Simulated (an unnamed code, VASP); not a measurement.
ZrB2: VASP beside the unnamed code

INCAR

```
SYSTEM = ZrB2
PREC = Accurate ; ENCUT = 600
EDIFF = 1E-6 ; ISMEAR = 1
SIGMA = 0.15 ; LREAL = .FALSE.
LASPH = .TRUE. ; NELM = 60
ALGO = Normal ; ISIF = 3
LWAVE = .FALSE. ; LCHARG = .FALSE.
GGA = PE ; IVDW = 13
IBRION = 2 ; NSW = 80
EDIFFG = -0.05
```

KPOINTS

```
regular mesh
0
G
  12 12 9
  0 0 0
```

POSCAR

```
ZrB2
1.0
    3.1700000000      0.0000000000      0.0000000000
   -1.5850000000      2.7453000000      0.0000000000
    0.0000000000      0.0000000000      3.5330000000
Zr B
1 2
Direct
    0.0000000000      0.0000000000      0.0000000000
    0.3333333333      0.6666666667      0.5000000000
    0.6666666667      0.3333333333      0.5000000000
```

Input for the unnamed code:

```yaml
crystal:
  lattice:
    - [3.17, 0.0, 0.0]
    - [-1.585, 2.7453, 0.0]
    - [0.0, 0.0, 3.533]
  atoms:
    - { symbol: Zr, position: [0.0, 0.0, 0.0] }
    - { symbol: B, position: [0.3333333333333333, 0.6666666666666666, 0.5] }
    - { symbol: B, position: [0.6666666666666666, 0.3333333333333333, 0.5] }
kpoints:
  mp_grid:
    grid: [12, 12, 9]
hamiltonian:
  xc: pbe
  dispersion: d4
scf:
  occupations:
    method: cold
    width: 0.15
relax:
  f_tol: 0.05
  cell: {}
```

Alike in both runs: task relaxation of cell and atoms; functional PBE; dispersion D4; k mesh 12 × 12 × 9; no spin polarisation.

|  | VASP | unnamed code |
| --- | --- | --- |
| version | VASP 6.6.1 | unnamed code |
| potentials or method | VASP PAW PBE potentials, release 64 (Zr_sv, B) | plane waves, PAW |
| plane-wave cutoff (eV) | 600 | 420 |
| occupations | methfessel-paxton of order 1, width 0.15 eV | cold, width 0.15 eV |
| valence electrons in the cell | 18 | 18 |

|  | VASP | unnamed code | unnamed code less VASP |
| --- | --- | --- | --- |
| relaxed volume (Å³/atom) | 10.04 | 10.04 | -0.006 |
| relaxed cell length with the largest relative difference (Å) | 3.506 | 3.498 | -0.0076 |
| energy change over the relaxation (meV/atom) | -3 | -3 | -0.3 |

Caveats: pairwise dispersion overbinds metals, which lowers pressure and volume.
